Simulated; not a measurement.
# NbN: what the smearing changes

Aim: hold NbN and all else fixed and vary the smearing, to see how far energy and properties move.

Computed with an electronic-structure code (DFT, PBE, all-electron LAPW, scalar-relativistic, unless a step's input says otherwise).

### Step 1. Starting point

It takes space group P-6m2 (No. 187, hexagonal). The conventional cell has a = 2.940 Å, b = 2.940 Å, c = 2.790 Å, α = 90.00°, β = 90.00°, γ = 120.00°. Nb (site symmetry -6m2) has 6 N at 2.20 Å as nearest neighbours. N (site symmetry -6m2) is surrounded by 6 Nb at 2.20 Å.

Coordinates:

```
CELL_PARAMETERS angstrom
2.94000 0.00000 0.00000
-1.47000 2.54611 0.00000
0.00000 0.00000 2.79000
ATOMIC_POSITIONS crystal
Nb 0.00000 0.00000 0.50000
N 0.66667 0.33333 0.00000
```

The cell comes from a crystallographic database entry that wasn't checked; take it as a given geometry, which may be far from equilibrium.

Atoms are numbered in the order of the input: Nb1, N2.

### Step 2. With Gaussian smearing of 0.05 eV

input.yaml reads:

```yaml
crystal:
  lattice:
    - [2.9399979704, 0.0, 0.0]
    - [-1.4699989852, 2.5461129295, 0.0]
    - [0.0, 0.0, 2.79]
  atoms:
    - { symbol: Nb, position: [0.0, 0.0, 0.5] }
    - { symbol: "N", position: [0.6666666667, 0.3333333333, 0.0] }
kpoints:
  mp_grid: { grid: [16, 16, 15] }
scf:
  occupations: { method: gaussian, width: 0.05 }
hamiltonian:
  xc: pbe
  pseudopotentials: { kind: all_electron, lapw: { basis_error: 0.00025 } }
output:
  forces: true
  stress: true
  eigenvalues: true
```

The program printed, shortened:

```text
LAPW: plane waves up to 9.775 Å⁻¹, error target 2.5e-4 eV per atom; small_component_spin mean_spin; N in spheres of 1.004 Å, 7 of its electrons in bands, Dirac shells []; Nb in spheres of 1.193 Å, 31 of its electrons in bands, Dirac shells []
[...]
Pseudopotentials: kind: all_electron
Pseudopotential: Nb, LAPW, valence charge 31, Koelling and Harmon's equation, gaussian nucleus
Pseudopotential: N, LAPW, valence charge 7, Koelling and Harmon's equation, gaussian nucleus
Functional definition: PBE
[...]
Crystal: 2 atoms, lattice volume = 20.885 Å³
Basis set: ecut = 364.04909012614604 eV, 327 PW (Γ), exchange–correlation at level 2
Bands: 23, of which v1, the nominal top of the filled ones, is band 19 counted from 1 (18 counted from 0)
Symmetry: 12 space group operations
Space group: P-6m2 (ITA 187), of the structure as read, at distance tolerance 2.8e-5 Å
k-points: 240 of 3840 (time reversal used)
[...]
SCF iter   1: F=—  HF=-105440.906398 eV  |F-HF|=—  |Δ(HF+E_count)|=         —  Δρ=1.58e-1  dr2=6.15e0  ethr=1.62e-2  ⟨swp⟩=2.0  Hψ=36807  notcnv=0
[...]
the basis was enlarged: its passes take 742.4 KiB over the memory plan, 1 of 1 planned eigensolver slots
[...]
SCF iter   9: F=-105438.059328 eV  HF=-105438.059328 eV  |F-HF|=6.98e-10  |Δ(HF+E_count)|=   4.20e-8  Δρ=2.15e-6  dr2=8.95e-10  ethr=2.64e-10  ⟨swp⟩=2.2  Hψ=16881  notcnv=0
[...]
SCF converged after 9 iterations
Free energy (F): -105438.059328 eV
[...]
E sigma→0 (E₀):  -105438.059149 eV
Entropy (-TS):   -0.000359 eV (-0.179 meV/atom)
Fermi energy:    21.904550 eV
[...]
--- Forces (eV/Å), atoms counted from 1 ---
  atom   1  Nb     0.00000000     0.00000000     0.00000000
  atom   2  N      0.00000000     0.00000000     0.00000000
[...]
--- Stress (GPa, compression-positive) ---
       11.086344       0.000000       0.000000
       -0.000000      11.086344       0.000000
        0.000000       0.000000      29.679630
  P = ⅓ Tr σ = 17.2841 GPa (172.841 kbar)
--- Band table (eV; the first three rows and the last of 240) ---
  k-point 0: bands = ["-413.7539", "-355.5269", "-321.6420", "-321.6340", "-321.6340", "-171.2364", "-171.2364", "-171.2151", "-171.2151", "-171.2089", "-33.6314", "-9.2427", "-9.1323", "-9.1323", "4.9141", "17.2189", "17.2189", "17.8275", "19.5776", "25.2690", "25.2690", "25.2742", "25.5076"]
[...]
```

Wall time 42 s (1 thread, shared host).

In short: pressure 17.28 GPa; no gap.

### Step 3. With Fermi–Dirac smearing of 0.01 eV

Changes to input.yaml since step 2:

```diff
@@ -11,3 +11,3 @@
 scf:
-  occupations: { method: gaussian, width: 0.05 }
+  occupations: { method: fermi_dirac, width: 0.01 }
 hamiltonian:
```

The program printed, shortened:

```text
LAPW: plane waves up to 9.775 Å⁻¹, error target 2.5e-4 eV per atom; small_component_spin mean_spin; N in spheres of 1.004 Å, 7 of its electrons in bands, Dirac shells []; Nb in spheres of 1.193 Å, 31 of its electrons in bands, Dirac shells []
[...]
[... 4 set-up lines as earlier in the session ...]
[...]
Crystal: 2 atoms, lattice volume = 20.885 Å³
Basis set: ecut = 364.04909012614604 eV, 327 PW (Γ), exchange–correlation at level 2
Bands: 23, of which v1, the nominal top of the filled ones, is band 19 counted from 1 (18 counted from 0)
[... 2 set-up lines as earlier in the session ...]
[...]
the basis was enlarged: its passes take 742.4 KiB over the memory plan, 1 of 1 planned eigensolver slots
[...]
SCF iter   9: F=-105438.059196 eV  HF=-105438.059196 eV  |F-HF|=4.51e-10  |Δ(HF+E_count)|=   5.43e-8  Δρ=2.10e-6  dr2=8.16e-10  ethr=3.36e-10  ⟨swp⟩=2.2  Hψ=16846  notcnv=0
[...]
SCF converged after 9 iterations
Free energy (F): -105438.059196 eV
[...]
E sigma→0 (E₀):  -105438.059149 eV
Entropy (-TS):   -0.000094 eV (-0.047 meV/atom)
Fermi energy:    21.908198 eV
[...]
--- Forces (eV/Å), atoms counted from 1 ---
  atom   1  Nb    -0.00000000     0.00000000     0.00000000
  atom   2  N      0.00000000     0.00000000     0.00000000
[...]
--- Stress (GPa, compression-positive) ---
       11.094401       0.000000       0.000000
       -0.000000      11.094401       0.000000
        0.000000       0.000000      29.670917
  P = ⅓ Tr σ = 17.2866 GPa (172.866 kbar)
--- Band table (eV; the first three rows and the last of 240) ---
[... band rows left out ...]
[...]
```

It took 41 s on 1 thread, shared host.

Result: pressure 17.29 GPa; no gap.

### Step 4. With Gaussian smearing of 0.2 eV

Changes to input.yaml since step 3:

```diff
@@ -11,3 +11,3 @@
 scf:
-  occupations: { method: fermi_dirac, width: 0.01 }
+  occupations: { method: gaussian, width: 0.2 }
 hamiltonian:
```

The program printed, shortened:

```text
LAPW: plane waves up to 9.775 Å⁻¹, error target 2.5e-4 eV per atom; small_component_spin mean_spin; N in spheres of 1.004 Å, 7 of its electrons in bands, Dirac shells []; Nb in spheres of 1.193 Å, 31 of its electrons in bands, Dirac shells []
[...]
[... 4 set-up lines as earlier in the session ...]
[...]
Crystal: 2 atoms, lattice volume = 20.885 Å³
Basis set: ecut = 364.04909012614604 eV, 327 PW (Γ), exchange–correlation at level 2
Bands: 23, of which v1, the nominal top of the filled ones, is band 19 counted from 1 (18 counted from 0)
[... 2 set-up lines as earlier in the session ...]
[...]
the basis was enlarged: its passes take 704.8 KiB over the memory plan, 1 of 1 planned eigensolver slots
[...]
SCF iter   7: F=-105438.061873 eV  HF=-105438.061873 eV  |F-HF|=4.92e-9  |Δ(HF+E_count)|=   1.20e-7  Δρ=9.23e-6  dr2=1.51e-8  ethr=3.34e-9  ⟨swp⟩=2.0  Hψ=16820  notcnv=0
[...]
SCF converged after 7 iterations
Free energy (F): -105438.061873 eV
[...]
E sigma→0 (E₀):  -105438.059204 eV
Entropy (-TS):   -0.005339 eV (-2.669 meV/atom)
Fermi energy:    21.903611 eV
[...]
--- Forces (eV/Å), atoms counted from 1 ---
  atom   1  Nb    -0.00000000     0.00000000     0.00000000
  atom   2  N      0.00000000     0.00000000     0.00000000
[...]
--- Stress (GPa, compression-positive) ---
       11.105271       0.000000       0.000000
       -0.000000      11.105271       0.000000
        0.000000       0.000000      29.583127
  P = ⅓ Tr σ = 17.2646 GPa (172.646 kbar)
--- Band table (eV; the first three rows and the last of 240) ---
[... band rows left out ...]
[...]
```

It took 37 s on 1 thread, shared host.

In short: pressure 17.26 GPa; no gap.

### Step 5. With Methfessel–Paxton smearing of 0.2 eV

Changes to input.yaml since step 4:

```diff
@@ -11,3 +11,3 @@
 scf:
-  occupations: { method: gaussian, width: 0.2 }
+  occupations: { method: methfessel_paxton, width: 0.2 }
 hamiltonian:
```

The program printed, shortened:

```text
LAPW: plane waves up to 9.775 Å⁻¹, error target 2.5e-4 eV per atom; small_component_spin mean_spin; N in spheres of 1.004 Å, 7 of its electrons in bands, Dirac shells []; Nb in spheres of 1.193 Å, 31 of its electrons in bands, Dirac shells []
[...]
[... 4 set-up lines as earlier in the session ...]
[...]
Crystal: 2 atoms, lattice volume = 20.885 Å³
Basis set: ecut = 364.04909012614604 eV, 327 PW (Γ), exchange–correlation at level 2
Bands: 23, of which v1, the nominal top of the filled ones, is band 19 counted from 1 (18 counted from 0)
[... 2 set-up lines as earlier in the session ...]
[...]
SCF converged after 7 iterations
Stability not checked: this state was not tested for a lower state beside it, because cold or Methfessel-Paxton smearing, or corrected tetrahedra, fill the levels in a way that the test cannot read (fill_not_monotonic; see scf.lower_state_search)
Free energy (F): -105438.059170 eV
[...]
E sigma→0 (E₀):  -105438.059257 eV
Entropy (-TS):   0.000348 eV (0.174 meV/atom)
Fermi energy:    21.887375 eV
[...]
--- Forces (eV/Å), atoms counted from 1 ---
  atom   1  Nb    -0.00000000     0.00000000     0.00000000
  atom   2  N      0.00000000     0.00000000     0.00000000
[...]
--- Stress (GPa, compression-positive) ---
       11.065911       0.000000       0.000000
        0.000000      11.065911       0.000000
        0.000000       0.000000      29.669156
  P = ⅓ Tr σ = 17.2670 GPa (172.670 kbar)
--- Band table (eV; the first three rows and the last of 240) ---
[... band rows left out ...]
[...]
```

Run time: 39 s. Hardware: 1 thread, shared host.

This run gives: pressure 17.27 GPa; no gap.

### Step 6. With tetrahedron filling

Changes to input.yaml since step 5:

```diff
@@ -11,3 +11,3 @@
 scf:
-  occupations: { method: methfessel_paxton, width: 0.2 }
+  occupations: { method: tetrahedron }
 hamiltonian:
```

The program printed, shortened:

```text
Warning: output.forces, output.stress, relax.cell or npt_langevin: where a Kohn–Sham band that disperses or a degenerate level is filled in part under the method tetrahedron, the forces or the stress that this run publishes need not agree with its energy (scf.occupations.method in the [...]
LAPW: plane waves up to 9.775 Å⁻¹, error target 2.5e-4 eV per atom; small_component_spin mean_spin; N in spheres of 1.004 Å, 7 of its electrons in bands, Dirac shells []; Nb in spheres of 1.193 Å, 31 of its electrons in bands, Dirac shells []
[...]
[... 4 set-up lines as earlier in the session ...]
[...]
davidson cushion auto → on  (no smearing: the cushion is to keep the highest requested band from converging to the state above it; pin scf.eigensolver.cushion to override)
Crystal: 2 atoms, lattice volume = 20.885 Å³
[...]
the basis was enlarged: its passes take 704.8 KiB over the memory plan, 1 of 1 planned eigensolver slots
[...]
SCF iter   7: F=-105438.059163 eV  HF=-105438.059163 eV  |F-HF|=5.53e-9  |Δ(HF+E_count)|=   1.13e-6  Δρ=9.24e-6  dr2=1.53e-8  ethr=3.18e-9  ⟨swp⟩=2.1  Hψ=17795  notcnv=0
[...]
SCF converged after 7 iterations
Stability not checked: this state was not tested for a lower state beside it, because cold or Methfessel-Paxton smearing, or corrected tetrahedra, fill the levels in a way that the test cannot read (fill_not_monotonic; see scf.lower_state_search)
Free energy (F): -105438.059163 eV
[...]
E sigma→0 (E₀):  -105438.059163 eV
Entropy (-TS):   -0.000003 eV (-0.001 meV/atom)
Fermi energy:    21.872184 eV
[...]
--- Forces (eV/Å), atoms counted from 1 ---
  atom   1  Nb    -0.00000000     0.00000000     0.00000000
  atom   2  N      0.00000000     0.00000000     0.00000000
[...]
--- Stress (GPa, compression-positive) ---
       11.052067      -0.000000       0.000000
        0.000000      11.052067       0.000000
        0.000000       0.000000      29.905055
  P = ⅓ Tr σ = 17.3364 GPa (173.364 kbar)
--- Band table (eV; the first three rows and the last of 240) ---
[... band rows left out ...]
[...]
```

Run time: 33 s. Hardware: 1 thread, shared host.

### Step 7. All runs together

| smearing | energy from the first row (meV/atom) | SCF cycles, all passes | time |
| --- | --- | --- | --- |
| Gaussian smearing of 0.05 eV | 0.00 | 9 | 42 s |
| Fermi–Dirac smearing of 0.01 eV | 0.00 | 9 | 41 s |
| Gaussian smearing of 0.2 eV | -0.03 | 7 | 37 s |
| Methfessel–Paxton smearing of 0.2 eV | -0.05 | 7 | 39 s |
| tetrahedron filling | -0.01 | 7 | 33 s |

Energies are those extrapolated to zero smearing.

### Step 8. Outcome

| quantity | value |
| --- | --- |
| largest change of energy from «Gaussian smearing of 0.05 eV» (zero smearing) | -0.1 meV/atom (Methfessel–Paxton smearing of 0.2 eV) |
| pressure, lowest to highest (LAPW) | 17.26 to 17.29 GPa |

**Reading.** Across the runs the energy spans 0.1 meV/atom. The pressure spans 0.02 GPa (LAPW, the tetrahedron run left out, since its derivatives are unreliable).
